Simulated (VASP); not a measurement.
Here is a VASP 6.6.1 calculation.

INCAR

```
SYSTEM = YSe
PREC     = Accurate       ! precision mode
ENCUT    = 520            ! plane-wave cutoff, eV
EDIFF    = 1E-6           ! SCF threshold, eV
ISMEAR   = 0              ! smearing method
SIGMA    = 0.02           ! smearing width, eV
LREAL    = .FALSE.        ! projectors in reciprocal space
LASPH    = .TRUE.         ! aspherical terms in the spheres
NELM     = 60             ! most SCF steps
ALGO     = Fast           ! electronic algorithm
ISIF     = 2              ! what is computed and relaxed
LWAVE    = .FALSE.        ! write WAVECAR
LCHARG   = .FALSE.        ! write CHGCAR
GGA      = PE             ! functional
```

Contents of KPOINTS:

```
Automatic mesh
0
G
  8 8 8
  0 0 0
```

Contents of POSCAR:

```
YSe
1.0
    0.0000000000      2.8515000000      2.8515000000
    2.8515000000      0.0000000000      2.8515000000
    2.8515000000      2.8515000000      0.0000000000
Y Se
1 1
Cartesian
    2.8515000000      2.8515000000      2.8515000000
    0.0000000000      0.0000000000      0.0000000000
```

Potentials or basis: VASP PAW PBE potentials, release 54 (Y_sv, Se).

Command:

```bash
$ cat potpaw_PBE.54/Y_sv/POTCAR potpaw_PBE.54/Se/POTCAR > POTCAR
$ mpirun -np 1 vasp_std > vasp.out
```

(1) What does it give for the pressure?

(2) Estimate the band gap on the k mesh.

Answers

(1) 3.1 GPa.

(2) none (metal or under the smearing width).

Time and hardware: the PBE single point behind this (2 atoms in its input) needed 21 s (wall time) on one MPI rank of Intel Xeon 6975P-C (Granite Rapids). The host was shared with other jobs.
